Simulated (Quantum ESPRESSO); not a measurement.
Wanted: the native input for a Quantum ESPRESSO 7.5 run.

- Task: Berry-phase polarisation
- Functional: PBEsol
- Potentials or basis: GBRV 1.5 PBEsol
- Cutoff: 612 eV
- Density cutoff: 4898 eV
- k mesh: 3 × 3 × 3
- Occupations: fermi-dirac, width 0.05 eV
- Spin: no spin polarisation
- Mixing beta: 0.5
- Most SCF iterations: 120
- SCF threshold: 1.8e-09 Ry
- Diagonalization: rmm-paro
- Diago david ndim: 3
- k points per string: 8 × 8 × 8

SiO2:

```
CELL_PARAMETERS angstrom
5.30245 0.00000 0.00000
-2.65122 4.59206 0.00000
0.00000 0.00000 5.80473
ATOMIC_POSITIONS crystal
Si 0.50000 0.00000 0.00000
Si 0.50000 0.50000 0.33333
Si 0.00000 0.50000 0.66667
O 0.41726 0.20863 0.16667
O 0.79137 0.20863 0.83333
O 0.20863 0.41726 0.50000
O 0.58274 0.79137 0.16667
O 0.20863 0.79137 0.83333
O 0.79137 0.58274 0.50000
```

The cell comes from a database or a generator and needn't be the stable form of this composition.

The cell isn't the ideal one: volume scaled by 1.15.

These files were run (other wordings do the same):

pw.in

```
&CONTROL
  calculation = 'scf'
  prefix = 'pwscf'
  outdir = './tmp'
  pseudo_dir = './pseudo'
  tprnfor = .true.
  tstress = .true.
  disk_io = 'low'
/
&SYSTEM
  ibrav = 0
  celldm(1) = 8
  nat = 9
  ntyp = 2
  ecutwfc = 45
  ecutrho = 360
  nbnd = 33
  occupations = 'smearing'
  smearing = 'fd'
  degauss = 0.00367493
/
&ELECTRONS
  conv_thr = 1.8d-09
  electron_maxstep = 120
  mixing_beta = 0.5
  diagonalization = 'rmm-paro'
  diago_david_ndim = 3
/
ATOMIC_SPECIES
Si    28.0850 si_pbesol_v1.uspp.F.UPF
O     15.9990 o_pbesol_v1.2.uspp.F.UPF
CELL_PARAMETERS alat
  1.2525222437186   0.0000000000000   0.0000000000000
 -0.6262611218357   1.0847160818453   0.0000000000000
  0.0000000000000   0.0000000000000   1.3711676653400
ATOMIC_POSITIONS crystal
Si     0.5000000000    0.0000000000    0.0000000000
Si     0.5000000000    0.5000000000    0.3333333333
Si     0.0000000000    0.5000000000    0.6666666667
O      0.4172565700    0.2086282850    0.1666666667
O      0.7913717150    0.2086282850    0.8333333333
O      0.2086282850    0.4172565700    0.5000000000
O      0.5827434300    0.7913717150    0.1666666667
O      0.2086282850    0.7913717150    0.8333333333
O      0.7913717150    0.5827434300    0.5000000000
K_POINTS automatic
3 3 3 0 0 0
```

relax.in

```
&CONTROL
  calculation = 'relax'
  prefix = 'pwscf'
  outdir = './tmp'
  pseudo_dir = './pseudo'
  tprnfor = .true.
  tstress = .true.
  disk_io = 'low'
  nstep = 40
  forc_conv_thr = 0.0001
  etot_conv_thr = 1d-06
/
&SYSTEM
  ibrav = 0
  celldm(1) = 8
  nat = 9
  ntyp = 2
  ecutwfc = 45
  ecutrho = 360
  nbnd = 33
  occupations = 'smearing'
  smearing = 'fd'
  degauss = 0.00367493
/
&ELECTRONS
  conv_thr = 1.8d-09
  electron_maxstep = 120
  mixing_beta = 0.5
  diagonalization = 'rmm-paro'
  diago_david_ndim = 3
/
&IONS
  ion_dynamics = 'bfgs'
/
ATOMIC_SPECIES
Si    28.0850 si_pbesol_v1.uspp.F.UPF
O     15.9990 o_pbesol_v1.2.uspp.F.UPF
CELL_PARAMETERS alat
  1.2525222437186   0.0000000000000   0.0000000000000
 -0.6262611218357   1.0847160818453   0.0000000000000
  0.0000000000000   0.0000000000000   1.3711676653400
ATOMIC_POSITIONS crystal
Si     0.5000000000    0.0000000000    0.0000000000
Si     0.5000000000    0.5000000000    0.3333333333
Si     0.0000000000    0.5000000000    0.6666666667
O      0.4172565700    0.2086282850    0.1666666667
O      0.7913717150    0.2086282850    0.8333333333
O      0.2086282850    0.4172565700    0.5000000000
O      0.5827434300    0.7913717150    0.1666666667
O      0.2086282850    0.7913717150    0.8333333333
O      0.7913717150    0.5827434300    0.5000000000
K_POINTS automatic
3 3 3 0 0 0
```

scf2.in

```
&CONTROL
  calculation = 'scf'
  prefix = 'pwscf'
  outdir = './tmp'
  pseudo_dir = './pseudo'
  tprnfor = .true.
  tstress = .true.
  disk_io = 'low'
/
&SYSTEM
  ibrav = 0
  celldm(1) = 8
  nat = 9
  ntyp = 2
  ecutwfc = 45
  ecutrho = 360
  nbnd = 33
  occupations = 'fixed'
/
&ELECTRONS
  conv_thr = 1d-11
  electron_maxstep = 120
  mixing_beta = 0.5
  diagonalization = 'rmm-paro'
  diago_david_ndim = 3
  startingpot = 'file'
  startingwfc = 'file'
/
ATOMIC_SPECIES
Si    28.0850 si_pbesol_v1.uspp.F.UPF
O     15.9990 o_pbesol_v1.2.uspp.F.UPF
CELL_PARAMETERS alat
  1.2525222437070  -0.0000000000136   0.0000000000000
 -0.6262611218417   1.0847160818622   0.0000000000000
  0.0000000000000   0.0000000000000   1.3711676653400
ATOMIC_POSITIONS crystal
Si     0.5000000000    0.0000000000    0.0000000000
Si     0.5000000000    0.5000000000    0.3333333333
Si     0.0000000000    0.5000000000    0.6666666667
O      0.4346631660    0.2173315830    0.1666666667
O      0.7826684170    0.2173315830    0.8333333333
O      0.2173315830    0.4346631660    0.5000000000
O      0.5653368340    0.7826684170    0.1666666667
O      0.2173315830    0.7826684170    0.8333333333
O      0.7826684170    0.5653368340    0.5000000000
K_POINTS automatic
3 3 3 0 0 0
```

berry1.in

```
&CONTROL
  calculation = 'nscf'
  prefix = 'pwscf'
  outdir = './tmp'
  pseudo_dir = './pseudo'
  disk_io = 'low'
  lberry = .true.
  gdir = 1
  nppstr = 8
/
&SYSTEM
  ibrav = 0
  celldm(1) = 8
  nat = 9
  ntyp = 2
  ecutwfc = 45
  ecutrho = 360
  occupations = 'fixed'
  nosym = .true.
/
&ELECTRONS
  conv_thr = 1d-09
  electron_maxstep = 120
  mixing_beta = 0.5
  diagonalization = 'rmm-paro'
  diago_david_ndim = 4
  startingwfc = 'random'
/
ATOMIC_SPECIES
Si    28.0850 si_pbesol_v1.uspp.F.UPF
O     15.9990 o_pbesol_v1.2.uspp.F.UPF
CELL_PARAMETERS alat
  1.2525222437070  -0.0000000000136   0.0000000000000
 -0.6262611218417   1.0847160818622   0.0000000000000
  0.0000000000000   0.0000000000000   1.3711676653400
ATOMIC_POSITIONS crystal
Si     0.5000000000    0.0000000000    0.0000000000
Si     0.5000000000    0.5000000000    0.3333333333
Si     0.0000000000    0.5000000000    0.6666666667
O      0.4346631660    0.2173315830    0.1666666667
O      0.7826684170    0.2173315830    0.8333333333
O      0.2173315830    0.4346631660    0.5000000000
O      0.5653368340    0.7826684170    0.1666666667
O      0.2173315830    0.7826684170    0.8333333333
O      0.7826684170    0.5653368340    0.5000000000
K_POINTS automatic
8 3 3 0 0 0
```

berry2.in

```
&CONTROL
  calculation = 'nscf'
  prefix = 'pwscf'
  outdir = './tmp'
  pseudo_dir = './pseudo'
  disk_io = 'low'
  lberry = .true.
  gdir = 2
  nppstr = 8
/
&SYSTEM
  ibrav = 0
  celldm(1) = 8
  nat = 9
  ntyp = 2
  ecutwfc = 45
  ecutrho = 360
  occupations = 'fixed'
  nosym = .true.
/
&ELECTRONS
  conv_thr = 1d-09
  electron_maxstep = 120
  mixing_beta = 0.5
  diagonalization = 'rmm-paro'
  diago_david_ndim = 4
  startingwfc = 'random'
/
ATOMIC_SPECIES
Si    28.0850 si_pbesol_v1.uspp.F.UPF
O     15.9990 o_pbesol_v1.2.uspp.F.UPF
CELL_PARAMETERS alat
  1.2525222437070  -0.0000000000136   0.0000000000000
 -0.6262611218417   1.0847160818622   0.0000000000000
  0.0000000000000   0.0000000000000   1.3711676653400
ATOMIC_POSITIONS crystal
Si     0.5000000000    0.0000000000    0.0000000000
Si     0.5000000000    0.5000000000    0.3333333333
Si     0.0000000000    0.5000000000    0.6666666667
O      0.4346631660    0.2173315830    0.1666666667
O      0.7826684170    0.2173315830    0.8333333333
O      0.2173315830    0.4346631660    0.5000000000
O      0.5653368340    0.7826684170    0.1666666667
O      0.2173315830    0.7826684170    0.8333333333
O      0.7826684170    0.5653368340    0.5000000000
K_POINTS automatic
3 8 3 0 0 0
```

berry3.in

```
&CONTROL
  calculation = 'nscf'
  prefix = 'pwscf'
  outdir = './tmp'
  pseudo_dir = './pseudo'
  disk_io = 'low'
  lberry = .true.
  gdir = 3
  nppstr = 8
/
&SYSTEM
  ibrav = 0
  celldm(1) = 8
  nat = 9
  ntyp = 2
  ecutwfc = 45
  ecutrho = 360
  occupations = 'fixed'
  nosym = .true.
/
&ELECTRONS
  conv_thr = 1d-09
  electron_maxstep = 120
  mixing_beta = 0.5
  diagonalization = 'rmm-paro'
  diago_david_ndim = 4
  startingwfc = 'random'
/
ATOMIC_SPECIES
Si    28.0850 si_pbesol_v1.uspp.F.UPF
O     15.9990 o_pbesol_v1.2.uspp.F.UPF
CELL_PARAMETERS alat
  1.2525222437070  -0.0000000000136   0.0000000000000
 -0.6262611218417   1.0847160818622   0.0000000000000
  0.0000000000000   0.0000000000000   1.3711676653400
ATOMIC_POSITIONS crystal
Si     0.5000000000    0.0000000000    0.0000000000
Si     0.5000000000    0.5000000000    0.3333333333
Si     0.0000000000    0.5000000000    0.6666666667
O      0.4346631660    0.2173315830    0.1666666667
O      0.7826684170    0.2173315830    0.8333333333
O      0.2173315830    0.4346631660    0.5000000000
O      0.5653368340    0.7826684170    0.1666666667
O      0.2173315830    0.7826684170    0.8333333333
O      0.7826684170    0.5653368340    0.5000000000
K_POINTS automatic
3 3 8 0 0 0
```

Potentials or basis: GBRV 1.5 PBEsol.

Command:

```sh
$ OMP_NUM_THREADS=1 pw.x -in pw.in > pw.out
$ OMP_NUM_THREADS=1 pw.x -in relax.in > relax.out
$ OMP_NUM_THREADS=1 pw.x -in scf2.in > scf2.out
$ OMP_NUM_THREADS=1 pw.x -in berry1.in > berry1.out
$ OMP_NUM_THREADS=1 pw.x -in berry2.in > berry2.out
$ OMP_NUM_THREADS=1 pw.x -in berry3.in > berry3.out
```

It gave:

```json
{
  "Pressure after relaxing": "-14.6 GPa",
  "Band gap on the k mesh": "4.70 eV, indirect (least direct gap 4.94 eV)"
}
```

Caveat: the k mesh is coarse (spacing up to 0.46 Å⁻¹), so the values aren't converged; an odd mesh through Γ misses points on the zone boundary, where band edges often lie.

Wall time 10 min on 1 thread of Arm Neoverse V1, on a shared host, peak memory 0.44 GiB.
